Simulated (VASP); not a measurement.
Wanted: the native input for a VASP 6.6.1 run.

- Task: single point
- Functional: PBE
- Potentials or basis: VASP PAW PBE potentials, release 64 (Ba_sv, Ga_d, Sn_d, H)
- Cutoff: 520 eV
- k mesh: 8 × 8 × 6
- Occupations: fermi-dirac, width 0.02 eV
- Spin: no spin polarisation
- Dipole correction: no
- Further INCAR settings: ALGO = Fast; EDIFF = 1e-06; NBANDS = 27

The structure of BaGaSnH lies in POSCAR:

```
BaGaSnH
1.0
    4.5914004162      0.0000000000      0.0000000000
   -2.2957002081      3.9762693993      0.0000000000
    0.0000000000      0.0000000000      5.4257000000
Ba Ga Sn H
1 1 1 1
Direct
    0.3333333333      0.6666666667      0.0000000000
    0.0000000000      0.0000000000      0.5877000000
    0.6666666667      0.3333333333      0.4594000000
    0.0000000000      0.0000000000      0.9092000000
```

One way to write it, as run:

INCAR

```
SYSTEM = BaGaSnH
  PREC = Accurate
  ENCUT = 520
  EDIFF = 1E-6
  ISMEAR = -1
  SIGMA = 0.02
  LREAL = .False.
  LASPH = .True.
  NELM = 100
  ALGO = Fast
  ISIF = 2
  LWAVE = .False.
  LCHARG = .False.
  GGA = PE
  NBANDS = 27
```

KPOINTS

```
regular mesh
0
Gamma
  8 8 6
  0 0 0
```

Potentials or basis: VASP PAW PBE potentials, release 64 (Ba_sv, Ga_d, Sn_d, H).

Command:

```bash
$ cat potpaw_PBE.64/Ba_sv/POTCAR potpaw_PBE.64/Ga_d/POTCAR potpaw_PBE.64/Sn_d/POTCAR potpaw_PBE.64/H/POTCAR > POTCAR
$ mpirun -np 1 vasp_std > vasp.out
```

Results of the run:

- Pressure: 0.2 GPa
- Largest force: 0.035 eV/Å
- Band gap on the k mesh: 0.07 eV, direct

Caveat: spin-orbit coupling is left out, which moves the levels of the heavy elements.

It took 100 s on 1 thread of Intel(R) Xeon(R) Platinum 8559C (Emerald Rapids), on a shared host, peak memory 0.32 GiB.
